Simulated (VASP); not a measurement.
# SiO2 (Quartz) (P3_121) in VASP: settings compared, part 2 of 2

VASP 6.6.1. Earlier steps stand in the parts before.

## 4. Relaxation of cell and atoms, PBEsol

Contents of INCAR:

```
SYSTEM = SiO2
PREC = Accurate ; ENCUT = 600
EDIFF = 1E-6 ; ISMEAR = 0
SIGMA = 0.03 ; LREAL = .False.
LASPH = .True. ; NELM = 80
ALGO = Normal ; ISIF = 3
LWAVE = .False. ; LCHARG = .False.
GGA = PS ; IBRION = 2
NSW = 90 ; EDIFFG = -0.01
KPAR = 4
```

Contents of KPOINTS:

```
Automatic mesh
0
Gamma
  6 6 5
  0 0 0
```

Contents of POSCAR:

```
SiO2
1.0
    4.9158000000      0.0000000000      0.0000000000
   -2.4579000000      4.2572076799      0.0000000000
    0.0000000000      0.0000000000      5.4091000000
Si O
3 6
Direct
    0.5303000000      0.0000000000      0.3333333333
    0.0000000000      0.5303000000      0.6666666667
    0.4697000000      0.4697000000      0.0000000000
    0.1462000000      0.4142000000      0.8810000000
    0.5858000000      0.7320000000      0.2143333333
    0.2680000000      0.8538000000      0.5476666667
    0.4142000000      0.1462000000      0.1190000000
    0.7320000000      0.5858000000      0.7856666667
    0.8538000000      0.2680000000      0.4523333333
```

Command:

```sh
cat potpaw_PBE.64/Si/POTCAR potpaw_PBE.64/O/POTCAR > POTCAR
mpirun -np 4 vasp_std > vasp.out
```

It took 73 s on 4 MPI ranks of Intel Xeon Platinum 8488C (Sapphire Rapids), shared host; peak memory 0.3 GiB.

The run converged. Its results:

- Free energy: -74.0243 eV
- Relaxed volume: 12.83 Å³/atom
- Relaxed cell: a = 4.949 Å, b = 4.949 Å, c = 5.445 Å, α = 90.00°, β = 90.00°, γ = 120.00°
- Space group after relaxing (to 0.05 Å): P3_121 (No. 152)
- Energy gained by relaxing: 4.3 meV/atom
- Ionic steps: 7
- Pressure after relaxing: 0.0 GPa
- Largest force after relaxing: 0.008 eV/Å
- Band gap on the k mesh: 5.71 eV, indirect (least direct gap 6.02 eV)

Forces on the atoms (eV/Å):
```
Si  -0.008  0.000  0.000
Si   0.004 -0.007  0.000
Si   0.004  0.007  0.000
O   -0.006 -0.004 -0.004
O    0.006 -0.003 -0.004
O   -0.001  0.007 -0.004
O   -0.001 -0.007  0.004
O   -0.006  0.004  0.004
O    0.006  0.003  0.004
```

The path:
```csv
step,energy change (eV),largest force (eV/Å),pressure (GPa),volume (Å³)
1,0.0000,0.3017,4.60,113.20
2,0.0445,0.3965,-6.18,119.22
3,-0.0386,0.0140,-0.06,115.59
4,-0.0386,0.0173,0.04,115.54
5,-0.0387,0.0130,0.03,115.52
6,-0.0387,0.0195,0.04,115.50
7,-0.0387,0.0082,0.02,115.50
```

Final structure:
```xyz
9
Lattice="4.9493 0.0000 0.0000 -2.4746 4.2862 0.0000 0.0000 0.0000 5.4446" Properties=species:S:1:pos:R:3 pbc="T T T"
Si    2.6241    0.0000    1.8149
Si   -1.3121    2.2725    3.6297
Si    1.1626    2.0136    0.0000
O    -0.3035    1.7694    4.7995
O     1.0941    3.1386    1.1697
O    -0.7905    3.6644    2.9846
O     1.6841    0.6218    0.6451
O     2.1711    2.5168    4.2749
O     3.5687    1.1476    2.4600
```

Levels at points of the mesh, in eV from the valence-band top:
```tsv
k point	band 21	band 22	band 23	band 24	band 25	band 26	band 27	band 28
(0.00, 0.00, 0.00)	-1.00	-0.69	-0.31	-0.31	5.71	9.03	9.03	9.49
(0.50, 0.00, 0.00)	-1.02	-0.76	-0.27	-0.04	7.94	8.71	9.39	9.42
```

Caveat: the PAW data sets were made with another functional, which shifts forces and pressure a little; an odd mesh through Γ misses points on the zone boundary, where band edges often lie. As with any semilocal functional, this PBEsol gap is likely too small.

## 5. Relaxation of cell and atoms, PBEsol

This run uses another cell than the first one, of 12.83 Å³/atom, 1.020 times its volume.

Contents of INCAR:

```
SYSTEM = SiO2
PREC = Accurate ; ENCUT = 600
EDIFF = 1E-7 ; ISMEAR = 0
SIGMA = 0.03 ; LREAL = .False.
LASPH = .True. ; NELM = 80
ALGO = Normal ; ISIF = 3
LWAVE = .False. ; LCHARG = .False.
GGA = PS ; IBRION = 2
NSW = 90 ; EDIFFG = -0.005
KPAR = 4
```

KPOINTS is that of step 4.

Contents of POSCAR:

```
SiO2                                    
1.0
    4.9492615053     -0.0000000000     -0.0000000000
   -2.4746307526      4.2861861935      0.0000000000
    0.0000000000     -0.0000000000      5.4445955816
  Si              O             
     3     6
Direct
     0.5302024311893215    0.0000000000000000    0.3333333332999970
     0.0000000000000000    0.5302024311893215    0.6666666667000030
     0.4697975688106786    0.4697975688106786    0.0000000000000000
     0.1450747731677078    0.4128081044749498    0.8815117623100620
     0.5871918955250506    0.7322666686927581    0.2148450956100592
     0.2677333313072417    0.8549252268322921    0.5481784290100650
     0.4128081044749496    0.1450747731677079    0.1184882376899378
     0.7322666686927580    0.5871918955250502    0.7851549043899410
     0.8549252268322924    0.2677333313072419    0.4518215709899349
```

Command:

```sh
cat potpaw_PBE.64/Si/POTCAR potpaw_PBE.64/O/POTCAR > POTCAR
mpirun -np 4 vasp_std > vasp.out
```

Wall time 41 s (4 MPI ranks of Intel Xeon Platinum 8488C (Sapphire Rapids), shared host); peak memory 0.3 GiB.

The run converged. Its results:

- Free energy: -74.0301 eV
- Energy gained by relaxing: 0.0 meV/atom
- Ionic steps: 3
- Pressure after relaxing: 0.0 GPa
- Largest force after relaxing: 0.005 eV/Å
- Band gap on the k mesh: 5.71 eV, indirect (least direct gap 6.02 eV)

Forces on the atoms (eV/Å):
```
Si   0.002  0.000  0.000
Si  -0.001  0.002  0.000
Si  -0.001 -0.002  0.000
O    0.002 -0.004  0.001
O    0.003  0.004  0.001
O   -0.005  0.001  0.001
O   -0.005 -0.001 -0.001
O    0.002  0.004 -0.001
O    0.003 -0.004 -0.001
```

Final structure:
```
Si O
1.0
     4.94929    0.00000    0.00000
    -2.47465    4.28621    0.00000
     0.00000    0.00000    5.44439
Si O
3 6
Direct
  0.53018 0.00000 0.33333
  0.00000 0.53018 0.66667
  0.46982 0.46982 0.00000
  0.14505 0.41279 0.88150
  0.58721 0.73226 0.21483
  0.26774 0.85495 0.54817
  0.41279 0.14505 0.11850
  0.73226 0.58721 0.78517
  0.85495 0.26774 0.45183
```

Levels at points of the mesh, in eV from the valence-band top:
```csv
k point,band 21,band 22,band 23,band 24,band 25,band 26,band 27,band 28
"(0.00, 0.00, 0.00)",-1.00,-0.69,-0.31,-0.31,5.71,9.03,9.03,9.49
"(0.50, 0.00, 0.00)",-1.02,-0.76,-0.27,-0.04,7.94,8.71,9.39,9.42
```

Caveat: the PAW data sets were made with another functional, which shifts forces and pressure a little; an odd mesh through Γ misses points on the zone boundary, where band edges often lie.

## 6. Summary

```csv
task,level,cell,gap on the mesh (eV),pressure (GPa),largest force (eV/Å)
relaxation of shape and atoms at fixed volume,PBE+D3(BJ),atoms relaxed at fixed volume from: a relaxed cell with its volume scaled by 1.04,5.74,-1.4,0.01
relaxation of shape and atoms at fixed volume,PBE+D3(BJ),atoms relaxed at fixed volume from: a relaxed cell with its volume scaled by 1.06,5.69,-1.9,0.01
relaxation of cell and atoms,PBEsol,relaxed,5.71,0.0,-
```

Alike in all rows: potentials or basis VASP PAW PBE potentials, release 64 (Si, O); no spin polarisation; k mesh 6 × 6 × 5; cutoff (eV) 600; smearing gaussian 0.03 eV.

Caveats: an odd mesh through Γ misses points on the zone boundary, where band edges often lie; the PAW data sets were made with another functional, which shifts forces and pressure a little (some runs).

Absolute energies hang on the potentials; compare differences alone.
